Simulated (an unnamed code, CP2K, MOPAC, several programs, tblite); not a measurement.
Energy against volume for a 12-atom cell of CaZnF4 started from a crystallographic database, at fixed shape and fractional coordinates, computed by several methods (PBE and r2SCAN, where shown, with plane waves in the unnamed code); the cell shown is that of r2SCAN. With free coordinates or axes held, a curve is too stiff, and on another method's shape its minimum isn't the method's own volume. The symmetry is I4_1/a (No. 88, tetragonal); a = 5.257 Å, c = 10.987 Å in the conventional setting, 12.65 Å³ an atom. Ca is surrounded by 8 F at 2.32–2.37 Å; Zn is surrounded by 4 F at 1.93 Å; F is surrounded by 1 Zn at 1.93 Å and 2 Ca at 2.32–2.37 Å. No spin polarisation and no zero-point or thermal motion. Energies count from each curve's lowest point; fits are third-order Birch-Murnaghan.

```
CELL_PARAMETERS angstrom
-2.62829 2.62829 5.49360
2.62829 -2.62829 5.49360
2.62829 2.62829 -5.49360
ATOMIC_POSITIONS crystal
Ca 0.50000 0.50000 0.00000
Ca 0.25000 0.75000 0.50000
Zn 0.00000 0.00000 0.00000
Zn 0.75000 0.25000 0.50000
F 0.26873 0.34880 0.43900
F 0.09880 0.15981 0.58007
F 0.90981 0.82973 0.56100
F 0.57973 0.51873 0.41993
F 0.48127 0.90120 0.06100
F 0.65120 0.09019 0.91993
F 0.84019 0.42027 0.93900
F 0.17027 0.73127 0.08007
```

PM7 (MOPAC), on the shape of the cell shown, as a cluster of 96 atoms at the zone centre:

| V (Å³/atom) | E (meV/atom) |
| --- | --- |
| 11.132 | 2.37 |
| 11.891 | 0.00 |
| 12.650 | 19.01 |
| 13.409 | 56.39 |
| 14.168 | 104.97 |

The points scatter about a smooth fit, a numerical artefact, so no fit is quoted.

GFN2-xTB (tblite), on the shape of the cell shown, as a cluster of 96 atoms at the zone centre:
```
V (Å³/atom)  E (meV/atom)
     11.132          0.00
     11.891         31.09
     12.650         64.99
     13.409        100.23
     14.168        119.18
```
The lowest point is an end point, so the minimum isn't bracketed.

PBE/SZV (CP2K), on the shape of the cell shown:

| V (Å³/atom) | E (meV/atom) |
| --- | --- |
| 11.132 | 292.99 |
| 11.891 | 150.46 |
| 12.650 | 63.12 |
| 13.409 | 16.32 |
| 14.168 | 0.00 |

The lowest point is an end point, so the minimum isn't bracketed.

Q: PBE, on the shape of its own relaxed cell, gives
```csv
V (Å³/atom),E (meV/atom)
12.566,14.19
12.967,3.34
13.368,0.00
13.769,3.01
14.170,11.41
```
What equilibrium volume and bulk modulus follow?

A: V₀ = 13.37 Å³ an atom and B₀ = 84 GPa.

Q: r2SCAN, on the shape of its own relaxed cell, gives
```csv
V (Å³/atom),E (meV/atom)
11.891,16.01
12.270,3.78
12.650,0.00
13.029,3.38
13.409,12.82
```
What equilibrium volume and bulk modulus follow?

A: V₀ = 12.65 Å³ an atom and B₀ = 100 GPa.

Wall-clock times, where recorded: PBE single point in the unnamed code (5 runs, 12 atoms), 9.5 to 11 s each on 2 threads; r2SCAN single point in the unnamed code (5 runs, 12 atoms), 20 to 26 s each on 2 threads. They ran on Arm Neoverse V1. The hosts were shared, so the times are rough. The unnamed code was a development build.
